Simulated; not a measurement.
Wanted: an ASE script for a run.

* Task: relaxation of the atoms
* Functional: LDA
* Potentials or basis: built-in PAW large core
* Cutoff: 420 eV
* Density cutoff: 1680 eV
* k mesh: 8 × 8 × 8
* Occupations: methfessel-paxton, width 0.05 eV
* Spin: collinear spin, ferromagnetic start
* Starting moments: [0.5, 0.0] μB
* Driver: chain

The structure of BP lies in BP.cif:

```cif
data_BP
_cell_length_a 3.20885057
_cell_length_b 3.20885057
_cell_length_c 3.20885057
_cell_angle_alpha 60.00000000
_cell_angle_beta 60.00000000
_cell_angle_gamma 60.00000000
_space_group_name_H-M_alt 'P1'
_space_group_name_Hall 'P 1'
_space_group_IT_number 1
loop_
_space_group_symop_operation_xyz
'x,y,z'
loop_
_atom_site_label
_atom_site_type_symbol
_atom_site_symmetry_multiplicity
_atom_site_Wyckoff_symbol
_atom_site_fract_x
_atom_site_fract_y
_atom_site_fract_z
_atom_site_occupancy
P1 P 1 a 0.7460070000 0.7649360000 0.7478420000 1
B1 B 1 a -0.0053920000 -0.0151000000 0.0509460000 1
```

The cell isn't the ideal one: atoms moved at random, drawn with an rms of 0.1 Å.

One way to write it, as run:

run.py

```python
import json

import ase.io
import numpy as np

import dft as az

atoms = ase.io.read("BP.cif")
atoms.info.pop("occupancy", None)
atoms.set_initial_magnetic_moments([0.5, 0.0])

calculation = (
    az.Crystal.from_ase(atoms)
    .calculation()
    .kpoints(8, 8, 8)
    .functional("lda")
    .pseudopotentials(kind="paw", core="large")
    .spin("collinear")
    .occupations(method="methfessel_paxton", width=0.05)
    .relax(force_tolerance=0.01, max_steps=40)
    .forces()
    .stress()
)
outcome = calculation.run(threads=2, events_out="events.jsonl")

report = outcome.report
for line in open("events.jsonl"):
    event = json.loads(line)
    if event["event"] == "scf_iter":
        d = event["data"]
        print(f"SCF {d['iter']:3d}  HF = {d['harris_foulkes_ev']:.6f} eV  dr2 = {d['dr2_ev']:.2e} eV")
    elif event["event"] in ("relax_step", "md_step"):
        d = event["data"]
        print(f"{event['event']} {d['step']:3d}  E = {d['lagrangian_ev']:.6f} eV")
np.set_printoptions(precision=5, suppress=True, linewidth=110)
print("converged:", report["converged"], "after", report["n_iterations"], "iterations")
print(f"free energy {report['free_energy_ev']:.6f} eV, Fermi level {report['fermi_energy_ev']:.4f} eV")
for key in ("band_edges_ev", "magnetization_mub", "site_moments_mub", "site_moments_nc_mub", "forces_ev_ang",
                "stress_gpa"):
    if report.get(key) is not None:
        print(key, np.array(report[key]), sep="\n")
```

Potentials or basis: built-in PAW large core.

Run with:

```console
$ python run.py
```

It gave:

```yaml
Energy_gained_by_relaxing: 112.9 meV/atom
Ionic_steps: 5
Pressure_after_relaxing: -5.2 GPa
Band_gap_on_the_k_mesh: 1.22 eV
Net_moment: 0.00 μB per cell
Absolute_moment: 0.00 μB per cell
```

Caveat: the starting moments weren't kept; the thresholds are loose for stress.

Run time: 28 s on 2 threads of Arm Neoverse V1 (shared host), peak memory 0.51 GiB.
